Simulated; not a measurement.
(101) slab cut from the bulk of AlN, 15 Å of vacuum:

```xyz
20
Lattice="3.1137 0.0000 0.0000 -1.5568 5.6662 0.0000 0.0000 0.0000 26.4628" Properties=species:S:1:pos:R:3 pbc="T T T"
Al    1.5568    0.4212    7.5000
N     0.0000    1.3662    8.0106
N     0.0000    4.4131    8.4059
Al    1.5568    4.3236    9.4763
Al    0.0000    1.7044    9.8716
N     1.5568    2.6494   10.3823
N     0.0000    0.0302   10.7775
Al    0.0000    5.6069   11.8479
Al    1.5568    2.9877   12.2432
N     0.0000    3.9327   12.7539
N     1.5568    1.3135   13.1491
Al    0.0000    1.2240   14.2195
Al    0.0000    4.2710   14.6148
N     1.5568    5.2160   15.1255
N     0.0000    2.5968   15.5207
Al    1.5568    2.5073   16.5911
Al    1.5568    5.5543   16.9864
N     1.5568    0.8331   17.4971
N     1.5568    3.8801   17.8923
Al    0.0000    3.7906   18.9628
```

Theory: DFT PBEsol, scalar-relativistic, plane waves, PAW. Cutoff 420 eV; k points 9×5×1 on the computed 20-atom cell (Γ-centred); Gaussian smearing, width 0.05 eV; no spin polarisation. A dipole correction removes the field between periodic images along c.

This base run converges in 12 iterations with a largest force of 3.067 eV/Å and a work function of 4.66 eV on the top face.

One setting at a time is then changed, some of them on purpose to poor values; changes count from the base run, energies are extrapolated to zero smearing, atoms stay where they are, and risky runs are capped at 50 to 100 iterations.

Question: What does each change do? at most 5 SCF iterations.

Answer:
```tsv
change	outcome	SCF iterations
at most 5 SCF iterations	not converged	5
```

Spin polarisation was left out, and a magnetic state may lie lower.

Cost: 2 runs of about 2.8 core-minutes in all, on Intel Xeon Platinum 8259CL (Skylake/Cascade Lake) (shared hosts).